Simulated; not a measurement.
# InTe, one cell by several methods

```
In Te
1.0
     0.00000    2.87068    2.91385
     2.87068    0.00000    2.91385
     2.87068    2.87068    0.00000
In Te
1 1
Direct
  0.00000 0.00000 0.00000
  0.50000 0.50000 0.50000
```

Atoms are numbered in the order listed.

Conventional cell: a = 4.060 Å, b = 4.060 Å, c = 5.828 Å, α = 90.00°, β = 90.00°, γ = 90.00°. Around In (atom 1) lie 6 Te at 2.87 to 2.91 Å. Te (atom 2) has 6 In at 2.87 to 2.91 Å as nearest neighbours.

The cell comes from COD entry 1537681, which wasn't checked; take it as a given geometry. The listed cell was then made from it by scaling, straining or moving an atom.

No spin–orbit coupling, which matters for the heavy atoms here.

Methods: DFT, PBE, PAW with the program's default frozen-core files, scalar-relativistic; DFT, PBE, all-electron PAW with datasets made for the crystal, scalar-relativistic; DFT, PBE, all-electron LAPW, scalar-relativistic.

For PAW: a Γ-centred 10×10×10 k mesh, Fermi–Dirac smearing of 0.03 eV, cutoff 420 eV, no spin polarisation. The crystal-made all-electron datasets (AE datasets) take a cutoff of 260 eV at this cell. LAPW targets a basis error of 0.5 meV/atom. The runs share mesh, smearing and spin set-up. Plane-wave (PAW) pressures include the program's estimate of the Pulay term.

Stress and pressure are positive in compression.

The change that made this cell: z strained by +1 % at fixed volume.

Spin–orbit coupling is left out, which moves gradients at and beside heavy atoms by some per cent and at worst by a factor of two.

In a metal, gradients converge slowly with the k mesh: the values move by tens of per cent from one mesh to another, at times in sign, so only the comparison on one mesh counts.

```
                             quantity    PAW  AE datasets   LAPW
                       pressure (GPa)  19.74        19.75  19.75
                      stress xx (GPa)  20.75        20.75  20.75
                      stress zz (GPa)  17.73        17.74  17.74
field gradient Vzz at In1 (10²¹ V/m²)   1.80         1.80      –
field gradient Vzz at Te2 (10²¹ V/m²)  -1.81        -1.78      –
```

PAW's pressure differs from the LAPW value by about 0.01 GPa or less.

Run times: 3 timed runs behind this (inputs of 2 atoms) took 7.1 to 36 s of wall time each, on one thread of Arm Neoverse V1. Launch command: `dft run input.yaml --threads 1 --pin off --max-ram 2048MiB --backend cpu --events-out ev --progress --plain --runs-dir out`. The hosts were shared, so the times are rough. The program was a development build.
